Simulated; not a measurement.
# SrFeO3: single point with PBE

The system is SrFeO3.

```xyz
5
Lattice="3.8288 0.0000 0.0000 0.0000 3.8288 0.0000 0.0000 0.0000 3.8288" Properties=species:S:1:pos:R:3 pbc="T T T"
Sr    0.0000    0.0000    0.0000
Fe    1.9144    1.9144    1.9144
O     1.9144    1.9144    0.0000
O     1.9144    0.0000    1.9144
O     0.0000    1.9144    1.9144
```

The cell is a database's computed one.

```
Program             : unnamed code
Task                : single point
Functional          : PBE
Potentials or basis : built-in PAW
Cutoff              : 420 eV (not typed: the program's choice for these potentials)
k mesh              : 7 × 7 × 7
Occupations         : gaussian, width 0.013 eV
Spin                : collinear spin, ferromagnetic start
Starting moments    : [0.0, 3.0, 0.0, 0.0, 0.0] μB
```

```json
{
 "Pressure": "0.5 GPa",
 "Band gap on the k mesh": "none (metal or under the smearing width)",
 "Net moment": "3.22 μB per cell",
 "Absolute moment": "3.33 μB per cell",
 "Site moments": "Sr +0.01; Fe +2.51; O +0.14 μB"
}
```

Levels at points of the mesh, in eV from the Fermi level:
Spin up:
```csv
k point,band 22,band 23,band 24,band 25,band 26,band 27
"(0.00, 0.00, 0.00)",-2.08,-1.33,-1.33,-1.33,5.00,5.00
```
Spin down:
| k point | band 17 | band 18 | band 19 | band 20 | band 21 | band 22 | band 23 | band 24 |
| --- | --- | --- | --- | --- | --- | --- | --- | --- |
| (0.00, 0.00, 0.00) | -1.75 | -1.10 | -1.10 | -1.10 | -0.74 | -0.74 | -0.74 | 0.39 |

Wall time 4.8 s on 2 threads of Arm Neoverse V1, with other jobs on the host, peak memory 0.36 GiB.

Caveat: the pressure holds a Pulay correction of +0.7 GPa for the finite cutoff; a cell with one magnetic atom can't hold antiferromagnetic order, which such compounds often take; semilocal functionals often make such compounds metallic where correlation or magnetic order opens a gap, which also shifts bond lengths. With open d or f shells a metallic result of PBE can be an artefact of self-interaction; +U or a hybrid may open a gap.
